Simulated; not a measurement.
## Cu2O (Pn-3m) under strain

Cu2O (started from an entry of an open crystallographic database), relaxed with r2SCAN in a PAW code. The symmetry is Pn-3m (No. 224, cubic); conventional cell a = 4.246 Å, 12.76 Å³ an atom. Cu is surrounded by 2 O at 1.84 Å; O is surrounded by 4 Cu at 1.84 Å.

The axes x, y and z are those of this cell:
```
CELL_PARAMETERS angstrom
4.24608 0.00000 0.00000
0.00000 4.24608 0.00000
0.00000 0.00000 4.24608
ATOMIC_POSITIONS crystal
Cu 0.25000 0.25000 0.25000
Cu 0.25000 0.75000 0.75000
Cu 0.75000 0.75000 0.25000
Cu 0.75000 0.25000 0.75000
O 0.00000 0.00000 0.00000
O 0.50000 0.50000 0.50000
```

Unstrained: With PBE the gap is 0.556 eV and direct, at Γ. With r2SCAN the gap is 0.794 eV and direct, at Γ. The HSE06 gap is direct at Γ: 2.033 eV. Meshes: PBE 6×6×6, r2SCAN 6×6×6, HSE06 4×4×4. Strains are changes of length per length, and xy shears are angles. After each strain the atoms were relaxed again with r2SCAN within the symmetry that the strain leaves, so tilts or polar shifts that break it weren't tested; points keep the names that they have in the unstrained zone. No spin polarisation and no zero-point or thermal motion.

Changes of the least gap in eV (an overlap counts as a negative gap):

| strain | volume change (%) | space group | PBE | r2SCAN | HSE06 | energy rise, r2SCAN (meV/atom) |
| --- | --- | --- | --- | --- | --- | --- |
| uniaxial +5.79 % along x | +5.8 | P4_2/nnm | -0.173 | -0.178 | -0.217 | 17.5 |
| uniaxial +5.09 % along z | +5.1 | P4_2/nnm | -0.153 | -0.157 | -0.192 | 13.6 |
| xy shear, engineering strain (angle) +1.53 % | 0.0 | Cmme | -0.011 | -0.013 | -0.018 | 0.1 |

Uniaxial +5.79 % along x, other directions held. HSE06: the gap goes from 2.033 to 1.816 eV (-0.217 eV); with r2SCAN the top three valence levels at Γ, degenerate before, become 2+1 from the top over 148 meV. Stress change with r2SCAN, compression positive: xx -7.30, yy -5.94, zz -5.94 GPa.

Uniaxial +5.09 % along z, other directions held. HSE06: the gap goes from 2.033 to 1.841 eV (-0.192 eV); with r2SCAN the top three valence levels at Γ, degenerate before, become 2+1 from the top over 130 meV. Stress change with r2SCAN, compression positive: xx -5.33, yy -5.33, zz -6.49 GPa.

Xy shear, engineering strain (angle) +1.53 %. HSE06: the gap goes from 2.033 to 2.015 eV (-0.018 eV); with r2SCAN the top three valence levels at Γ, degenerate before, become 1+1+1 from the top over 25 meV. Stress change with r2SCAN, compression positive: xx -0.01, yy -0.01, zz -0.01, xy -0.10 GPa.

The meshes of the hybrids are coarse, so their gaps aren't converged to the digits shown.

The splittings at Γ are without spin-orbit coupling, which regroups them where it is of like size or larger.

Wall-clock times with 6 atoms in the input: PBE single point (4 runs), 1.9 to 4.3 s each; r2SCAN single point (4 runs), 3.6 to 10 s each; HSE06 single point (4 runs), 39 to 56 s each. They ran on 4 threads of Arm Neoverse V1. Launch command: `dft run input.yaml --threads 4 --pin off --max-ram 5529MiB --backend cpu --events-out ev --progress --plain --runs-dir out`. The times give a sense of scale, and aren't a controlled comparison. The hosts were shared, so the times are rough. The program was a development build.
